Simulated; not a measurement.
The cell is a 12-atom cell of MoPbO4 (I4_1/a) from a materials database; cell and atoms were relaxed with r2SCAN+rVV10. Space group I4_1/a (No. 88), tetragonal; conventional cell a = 5.427 Å, c = 11.968 Å, 14.68 Å³ an atom. Around Mo lie 4 O at 1.78 Å; around Pb lie 8 O at 2.59–2.62 Å; around O lie 1 Mo at 1.78 Å and 2 Pb at 2.59–2.62 Å.

```
Mo Pb O
1.0
     5.42652   -0.00033    0.00317
     0.00037    5.42659    0.00245
     2.70988    2.71048    5.98664
Mo Pb O
2 2 8
Direct
  0.87500 0.12501 0.75000
  0.12500 0.87499 0.25000
  0.37500 0.62500 0.75000
  0.62500 0.37500 0.25000
  0.27639 0.65183 0.41400
  0.65185 0.80963 0.91399
  0.93417 0.27639 0.91399
  0.80962 0.93416 0.41399
  0.19038 0.06584 0.58601
  0.06583 0.72361 0.08601
  0.72361 0.34817 0.58600
  0.34815 0.19037 0.08601
```

3 runs of the program on this cell differ in the functional (and in the settings that go with it). Levels are in eV from each run's valence top; v1 is the last filled band, c1 the first empty one.

Run A, mean stress -0.4 GPa (compression positive):

| point | v5 | v3 | v1 | c1 | c2 | c3 |
| --- | --- | --- | --- | --- | --- | --- |
| Γ | -1.63 | -1.27 | -0.93 | 3.94 | 4.35 | 4.74 |
| X | -1.80 | -1.70 | -0.22 | 4.30 | 4.30 | 4.55 |
| P | -1.87 | -1.70 | -0.21 | 4.30 | 4.30 | 4.55 |
| N | -1.80 | -1.58 | -0.21 | 3.62 | 4.26 | 4.55 |

Run B, mean stress -0.5 GPa (compression positive):

| point | v5 | v3 | v1 | c1 | c2 | c3 |
| --- | --- | --- | --- | --- | --- | --- |
| Γ | -1.66 | -1.31 | -0.94 | 4.67 | 5.08 | 5.49 |
| X | -1.84 | -1.74 | -0.22 | 5.04 | 5.04 | 5.28 |
| P | -1.91 | -1.74 | -0.22 | 5.04 | 5.04 | 5.28 |
| N | -1.84 | -1.62 | -0.21 | 4.34 | 4.99 | 5.29 |

Run C, mean stress +1.3 GPa (compression positive):

| point | v5 | v3 | v1 | c1 | c2 | c3 |
| --- | --- | --- | --- | --- | --- | --- |
| Γ | -1.40 | -1.00 | -0.84 | 3.17 | 3.57 | 3.87 |
| X | -1.54 | -1.41 | -0.18 | 3.49 | 3.49 | 3.74 |
| P | -1.61 | -1.41 | -0.18 | 3.49 | 3.49 | 3.75 |
| N | -1.52 | -1.31 | -0.21 | 2.88 | 3.46 | 3.73 |

**Question.** Match the runs to r2SCAN, HSE06, PBE0.

**Answer.** A is HSE06, B is PBE0, C is r2SCAN. In order of the gap: r2SCAN 2.88, HSE06 3.62, PBE0 4.33 eV.

Spin-unpolarised throughout; all numbers are computed.

Spin-orbit coupling is left out; in compounds of Pb, Bi, Tl or Hg it can lower a gap by up to about 1 eV, split its edges or invert the bands.

The program warns that its thresholds are loose for a hybrid's stress.

The meshes of the hybrids are coarse, so their gaps aren't converged to the digits shown.

Time and hardware: 6 timed runs behind this (inputs of 12 atoms) needed 14 s to 2.7 min of wall time each (median 73 s), on one NVIDIA H100 GPU, with 2 threads of AMD EPYC 7R13 (Zen 3). Among them: r2SCAN single point, 14 s; PBE band structure, 53 s; r2SCAN+rVV10 relaxation, 92 s; PBE0 single point, 2.4 min; HSE06 single point, 2.7 min. This isn't a like-for-like benchmark. The hosts were shared, so the times are rough. The program was a development build.
